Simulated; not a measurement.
The system is NaFeO2.

```
Fe Na O
1.0
     1.50900    0.87122    5.33705
    -1.50900    0.87122    5.33705
     0.00000   -1.74245    5.33705
Fe Na O
1 1 2
Direct
  0.50000 0.50000 0.50000
  0.00000 0.00000 0.00000
  0.23486 0.23486 0.23486
  0.76514 0.76514 0.76514
```

The cell is a database's computed one.

* Program: an electronic-structure code
* Task: relaxation of cell and atoms
* Functional: PBE
* Dispersion: D4
* Potentials or basis: built-in PAW
* Cutoff: 420 eV (not typed: the program's choice for these potentials)
* k mesh: 10 × 10 × 10
* Occupations: fermi-dirac, width 0.05 eV
* Spin: collinear spin, ferromagnetic start
* Starting moments: [3.0, 0.0, 0.0, 0.0] μB

At the start: volume 10.52 Å³/atom.

Problem. How do energy, volume and symmetry change on relaxing?

Solution. It ends after 8 steps and the volume is 10.76 Å³/atom (+2.2 %); space group R-3m (No. 166, to 0.05 Å); moment 4.90 μB per cell.

The path:
| step | energy change (eV) | largest force (eV/Å) | volume (Å³) |
| --- | --- | --- | --- |
| 1 | 0.0000 | 0.1789 | 42.10 |
| 2 | -0.0055 | 0.0612 | 42.56 |
| 3 | -0.0059 | 0.0004 | 42.99 |
| 4 | -0.0059 | 0.0009 | 42.99 |
| 5 | -0.0095 | 0.0015 | 42.99 |
| 6 | -0.0093 | 0.0125 | 43.04 |
| 7 | -0.0093 | 0.0003 | 43.05 |
| 8 | -0.0094 | 0.0002 | 43.05 |

Final structure:
```cif
data_structure
_symmetry_space_group_name_H-M 'P 1'
_symmetry_Int_Tables_number 1
_cell_length_a 5.6668
_cell_length_b 5.6668
_cell_length_c 5.6668
_cell_angle_alpha 31.087
_cell_angle_beta 31.087
_cell_angle_gamma 31.087
_cell_volume 43.05
loop_
_atom_site_label
_atom_site_type_symbol
_atom_site_fract_x
_atom_site_fract_y
_atom_site_fract_z
_atom_site_occupancy
Fe1 Fe 0.50000 0.50000 0.50000 1
Na1 Na 0.00000 0.00000 0.00000 1
O1 O 0.23497 0.23497 0.23497 1
O2 O 0.76503 0.76503 0.76503 1
```

Caveat: the plane-wave basis is chosen anew once the cell has moved, so the energies of steps on either side of that aren't comparable; the pressure holds a Pulay correction of +0.6 GPa for the finite cutoff; a cell with one magnetic atom can't hold antiferromagnetic order, which such compounds often take.

The PBE+D4 cell relaxation behind this (4 atoms in its input) took 28 s of wall time on 2 threads of Intel Xeon Platinum 8488C (Sapphire Rapids), with a peak memory of 0.54 GiB. Command: `dft run input.yaml --threads 2 --pin off --max-ram 5632MiB --backend cpu --events-out ev --progress --plain --runs-dir out`. The host was shared, and the program was a development build.
